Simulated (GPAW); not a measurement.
Runs of GPAW 26.7.0 on Ge. Symmetry: P6_3/mmc, No. 194, hexagonal system. The conventional cell has a = 4.003 Å, b = 4.003 Å, c = 13.157 Å, α = 90.00°, β = 90.00°, γ = 120.00°. Ge (site symmetry 3m) has 4 Ge at 2.45 to 2.47 Å as nearest neighbours. Ge (site symmetry 3m) is surrounded by 4 Ge at 2.45 Å. This isn't the form of Ge at room conditions, which is diamond.

```tsv
task	cell	k mesh	cutoff (eV)	maxiter	optimizer	fmax	max steps	target pressure	mesh quality	gap on the mesh (eV)	pressure (GPa)	largest force (eV/Å)
relaxation of cell and atoms	relaxed to 5 GPa	5 × 5 × 2	600	150	BFGS	0.02 eV/Å	60	5 GPa	not flagged	0.05	5.0	0.01
single point	as given	6 × 6 × 2	450	120	-	-	-	-	not flagged	0.04	(a)	0.01
relaxation of cell and atoms	relaxed to 2 GPa	5 × 5 × 2	600	150	BFGS	0.02 eV/Å	60	2 GPa	not flagged	0.02	2.0	0.02
relaxation of cell and atoms	relaxed to 10 GPa	5 × 5 × 2	600	150	BFGS	0.02 eV/Å	60	10 GPa	not flagged	0.21	10.0	0.01
relaxation of cell and atoms	relaxed	5 × 5 × 2	600	150	BFGS	0.02 eV/Å	60	-	coarse	(b)	0.0	0.01
```

Alike in all rows: level PBEsol; potentials or basis PAW data sets generated in the run's folder for this functional, pw; no spin polarisation; smearing fermi-dirac 0.05 eV.

Q: Estimate the missing entries.

A: (a) 0.3; (b) none.

Caveats: some runs use coarse meshes; the real-space grid changes only in steps as the cell moves (some runs); an odd mesh through Γ misses points on the zone boundary, where band edges often lie (some runs); the cutoff is short for stress and forces, so pressures can be off by a GPa or more (some runs).

A k mesh can miss the band edges, and the runs leave out spin-orbit coupling on Ge.

Wall-clock times with 8 atoms in the input: PBEsol single point, 17 s on one thread of Intel Xeon 6975P-C (Granite Rapids); PBEsol cell relaxation (4 runs), 4 to 6.9 min each on one thread of Arm Neoverse V2. The times give a sense of scale, and aren't a controlled comparison. The hosts were shared with other jobs.
